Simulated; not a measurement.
# Two inputs for Na2CrO4

Cell: a Materials Project structure (computed, not necessarily an observed phase), taken as it stands.

Space group Cmcm (No. 63); a = 5.8223, b = 9.1233, c = 7.0740 Å.

```
site  Wyckoff  site symmetry       x       y       z
 Na1       4c            m2m  0.5000  0.3139  0.2500
 Na3       4b          2/m..  0.5000  0.0000  0.0000
  Cr       4c            m2m  0.5000  0.6458  0.2500
  O7       8f            m..  0.5000  0.2498  0.5618
 O11       8g            ..m  0.2311  0.0397  0.2500
```

One atom of each set is listed; the run and its k-mesh use a cell of 14 atoms with edges of 5.41, 5.41, 7.07 Å.

Reference run. Computed with an electronic-structure code: DFT, PBE, plane waves and PAW (field gradients read without the response of the frozen cores, which leaves them typically 4 to 6 % off), scalar-relativistic, 420 eV cutoff, Γ-centred 4×4×3 k-points, Fermi–Dirac smearing 0.02 eV.

Problem. The input is changed as follows: `hamiltonian.hubbard`: not typed → {sites: [{species: Cr, l: d, u_eff: 5.0}], double_counting: fll}. What happens to V_zz (10²¹ V/m²) and η?

Solution. 

| site | V_zz reference | η reference | V_zz changed | η changed |
| --- | --- | --- | --- | --- |
| Na1 | -1.41 | 0.44 | -1.42 | 0.43 |
| Na3 | 0.36 | 0.76 | 0.37 | 0.76 |
| Cr | -0.16 | 0.69 | 0.21 | 0.96 |
| O7 | 2.82 | 0.32 | 3.06 | 0.34 |
| O11 | 3.16 | 0.52 | 3.42 | 0.44 |

The largest change of V_zz along a kept axis is on O11, from 3.16 to 3.42. In per cent, |V_zz| changes by +1 on Na, +8 on O (all sites that start above 0.5). On Cr the largest principal value lies along another axis in the second run, so the two V_zz can't be compared directly. SCF iterations: 8 and 12.

Run times: of two timed runs behind this (inputs of 14 atoms), the shorter needed 7.4 s of wall time and the longer 15 s, on one thread of Intel Xeon 6975P-C (Granite Rapids). Launch command: `dft run input.yaml --threads 1 --pin off --max-ram 3072MiB --backend cpu --events-out ev --progress --plain --runs-dir out`. The hosts were shared, so the times are rough. The program was a development build.
